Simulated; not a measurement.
The system is Fe4C.

```xyz
5
Lattice="-3.0448 3.0448 1.2355 3.0448 -3.0448 1.2355 3.0448 3.0448 -1.2355" Properties=species:S:1:pos:R:3 pbc="T T T"
Fe    1.6040    0.4524    1.2355
Fe    1.4408    2.5925    0.0000
Fe   -0.4524    1.6040    1.2355
Fe    3.4972    1.4408    0.0000
C     0.0000    0.0000    0.0000
```

The cell comes from a database or a generator and needn't be the stable form of this composition.

Base run:

| Property | Result |
| --- | --- |
| Program | unnamed code |
| Functional | PBE |
| Potentials or basis | built-in PAW |
| Cutoff | 420 eV (not typed: the program's choice for these potentials) |
| k mesh | 10 × 10 × 10 |
| Occupations | fermi-dirac, width 0.05 eV |
| Spin | collinear spin, ferromagnetic start |
| Starting moments | [0.75, 0.75, 0.75, 0.75, 0.0] μB |
| Fixed moment | 3 μB |

Its results: pressure 1.4 GPa; site moments Fe +0.75; C -0.08 μB; largest force 0.237 eV/Å.

Task: The run is repeated on the same cell with these changes: fixed moment from 3 μB to 6 μB; moments at the start from [0.75, 0.75, 0.75, 0.75, 0.0] to [1.5, 1.5, 1.5, 1.5, 0.0]. What comes out?

Result: Pressure 12.8 GPa; site moments Fe +1.50; C -0.15 μB; largest force 0.645 eV/Å.

Caveats: the total moment is fixed, so each spin has its own Fermi level; the thresholds are loose for stress.

Timing: of two timed runs behind this (PBE single point; inputs of 5 atoms), the shorter took 18 s of wall time and the longer 20 s, on 2 threads of Arm Neoverse V2. Launch command: `dft run input.yaml --threads 2 --pin off --max-ram 5632MiB --backend cpu --events-out ev --progress --plain --runs-dir out`. The hosts were shared, so the times are rough. The program was a development build.
